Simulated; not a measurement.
**BN: a single-point run**

The task is a single-point run on BN. The structure is shown as the input types it.

Computed with an electronic-structure code (density functional or hybrid calculation with the settings of its input, plane waves (as first typed), unless a step's input says otherwise).

2 further runs of the same task are left out: 2 that didn't finish.

## 1. The starting structure

Symmetry: F-43m, No. 216, cubic system. Conventional cell: a = 3.610 Å, b = 3.610 Å, c = 3.610 Å, α = 90.00°, β = 90.00°, γ = 90.00°. B (site symmetry -43m) has 4 N at 1.56 Å as nearest neighbours. N (site symmetry -43m) has 4 B at 1.56 Å as nearest neighbours.

Structure file:

```cif
data_structure
_symmetry_space_group_name_H-M 'F-43m'
_symmetry_Int_Tables_number 216
_cell_length_a 3.6096
_cell_length_b 3.6096
_cell_length_c 3.6096
_cell_angle_alpha 90.000
_cell_angle_beta 90.000
_cell_angle_gamma 90.000
_cell_volume 47.03
loop_
_atom_site_label
_atom_site_type_symbol
_atom_site_symmetry_multiplicity
_atom_site_Wyckoff_symbol
_atom_site_fract_x
_atom_site_fract_y
_atom_site_fract_z
_atom_site_occupancy
B1 B 4 a 0.00000 0.00000 0.00000 1
N1 N 4 d 0.25000 0.25000 0.75000 1
```

## 2. Input and run

File input.yaml:

```yaml
crystal:
  lattice:
    - [0.0, 1.8048245542, 1.8048245542]
    - [1.8048245542, 0.0, 1.8048245542]
    - [1.8048245542, 1.8048245542, 0.0]
  atoms:
    - { symbol: B, position: [0.0, 0.0, 0.0] }
    - { symbol: "N", position: [0.25, 0.25, 0.25] }
kpoints:
  mp_grid: { grid: [8, 8, 8] }
hamiltonian:
  xc: pbesol
scf:
  occupations: { method: fixed }
  n_extra_bands: 4
  convergence: { dr2_threshold: 0.01 }
  max_iter: 73
output:
  forces: true
  stress: true
  eigenvalues: true
```

Command:

```bash
$ dft run input.yaml --threads 4 --pin off --max-ram 3686MiB --backend cpu --events-out ev --progress --plain --runs-dir out
```

What happens when this is run?

The program finished normally, with warnings (force scf threshold loose, stress scf threshold loose). Its log warns: «scf.convergence.dr2_threshold = 1e-2 eV is looser than this run's default, which is 1e-7 eV or tighter. The error in the forces grows as the threshold's square root ...»

The threshold asked is loose, but the program put off the close and ended at dr2 = 1.4e-11, so little accuracy was lost here.

Run again and compare: delete scf.convergence.dr2_threshold (the default then holds).

Timing: of two timed runs behind this (inputs of 2 atoms), the shorter took 0.45 s of wall time and the longer 0.48 s, on 4 threads of Arm Neoverse N1. For example: PBEsol single point, 0.48 s. The hosts were shared, so the times are rough. The program was a development build.
